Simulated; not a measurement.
Ta₂O₅ (Pbam) from a database structure, relaxed with r2SCAN. The symmetry is Pbam (No. 55, orthorhombic); a = 5.597 Å, b = 12.129 Å, c = 3.563 Å in the conventional setting, 17.28 Å³ an atom. Ta has 5 O at 1.81–2.05 Å; O has 2 Ta at 1.92 Å; O has 2 Ta at 1.81–2.05 Å; O has 2 Ta at 1.91 Å.

4 runs of the program on this cell differ in the functional (and in the settings that go with it). Levels are in eV from each run's valence top; v1 is the last filled band, c1 the first empty one.

Run A, mean stress -0.7 GPa (compression positive):
```tsv
point	v2	v1	c1	c2
Γ	-0.68	-0.31	4.80	4.89
X	-0.66	-0.66	4.99	4.99
S	-0.63	-0.63	4.99	4.99
Y	-0.48	-0.48	4.94	4.94
Z	-0.16	0.00	4.60	5.84
U	-0.07	-0.07	5.95	5.95
```

Run B, mean stress +3.8 GPa (compression positive):
```tsv
point	v2	v1	c1	c2
Γ	-0.65	-0.32	3.33	3.43
X	-0.63	-0.63	3.51	3.51
S	-0.60	-0.60	3.51	3.51
Y	-0.47	-0.47	3.47	3.47
Z	-0.15	0.00	3.15	4.33
U	-0.07	-0.07	4.44	4.44
```

Run C, mean stress 0.0 GPa (compression positive):
```tsv
point	v2	v1	c1	c2
Γ	-0.68	-0.33	3.76	3.84
X	-0.65	-0.65	3.94	3.94
S	-0.62	-0.62	3.94	3.94
Y	-0.49	-0.49	3.89	3.89
Z	-0.16	0.00	3.56	4.75
U	-0.07	-0.07	4.85	4.85
```

Run D, mean stress -0.7 GPa (compression positive):
```tsv
point	v2	v1	c1	c2
Γ	-0.67	-0.31	5.56	5.65
X	-0.66	-0.66	5.76	5.76
S	-0.62	-0.62	5.75	5.75
Y	-0.47	-0.47	5.71	5.71
Z	-0.17	0.00	5.36	6.62
U	-0.07	-0.07	6.72	6.72
```

Question: Match the runs to PBE, r2SCAN, HSE06, PBE0.

Answer: A is HSE06, B is PBE, C is r2SCAN, D is PBE0. In order of the gap: PBE 3.15, r2SCAN 3.56, HSE06 4.60, PBE0 5.36 eV. The stress vanishes for r2SCAN, which relaxed the cell.

No spin polarisation and no zero-point or thermal motion.

No spin-orbit coupling is included; it can move band edges with weight on the heavy atoms by tenths of an eV.

The stress of a hybrid is loosely converged in these runs.

The meshes of the hybrids are coarse, so their gaps aren't converged to the digits shown.

Wall-clock times with 14 atoms in the input: r2SCAN single point, 13 s; PBE band structure, 28 s; r2SCAN relaxation, 70 s; HSE06 single point, 1.9 min; PBE relaxation, 2 min; PBE0 single point, 2 min. They ran on one NVIDIA H100 GPU, with 2 threads of AMD EPYC 7R13 (Zen 3). The times give a sense of scale, and aren't a controlled comparison. The hosts were shared, so the times are rough. The program was a development build.
